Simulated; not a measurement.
**PtPb**

```
Pt Pb
1.0
     4.25000    0.00000    0.00000
    -2.12500    3.68061    0.00000
     0.00000    0.00000    5.45600
Pt Pb
2 2
Direct
  0.33333 0.66667 0.25000
  0.66667 0.33333 0.75000
  0.00000 0.00000 0.00000
  0.00000 0.00000 0.50000
```

Atoms are numbered in the order listed.

The conventional cell has a = 4.250 Å, b = 4.250 Å, c = 5.456 Å, α = 90.00°, β = 90.00°, γ = 120.00°. Around Pt (atom 1) lie 6 Pb at 2.81 Å. Around Pb (atom 3) lie 2 Pb at 2.73 Å and 6 Pt at 2.81 Å.

The cell comes from COD entry 1522617, which wasn't checked; take it as a given geometry. It is an old determination, and later ones may differ.

No spin–orbit coupling, which matters for the heavy atoms here.

Methods: DFT, PBE, all-electron LAPW, scalar-relativistic; DFT, PBE, PAW with the program's default frozen-core files, scalar-relativistic.

For LAPW: a Γ-centred 10×10×7 k mesh, Fermi–Dirac smearing of 0.05 eV, basis error target 0.5 meV/atom, no spin polarisation. PAW takes a cutoff of 420 eV at this cell. The runs share mesh, smearing and spin set-up. Values come from LAPW unless marked.

- Löwdin charges (with 0.19 e of the cell spilling out of the atomic basis, so their sizes and signs hang on that basis): Pt1 0.13, Pb3 -0.03 e
- Bader charges (from the PAW run): Pt1 -0.61, Pb3 +0.61 e
- Pressure at this cell: 156.9 kbar
- Volume per atom: 144.0 bohr³

Question: Band gap: what does the calculation give?

Answer: none: bands cross the Fermi level, a metal.

Question: Density of states at the Fermi level (0.2 eV bin): what does the calculation give?

Answer: 2.29 states/eV per cell.

Question: Give the computed value. Stress xx, yy, zz (compression positive).

Answer: 6.69, 6.69, 33.68 GPa.

Timing: of two timed runs behind this (inputs of 4 atoms), the shorter needed 29 s of wall time and the longer 3.4 min, on one thread (processor not recorded). Launch command: `dft run input.yaml --threads 1 --pin off --max-ram 3072MiB --backend cpu --events-out ev --progress --plain --runs-dir out`. The program was a development build.
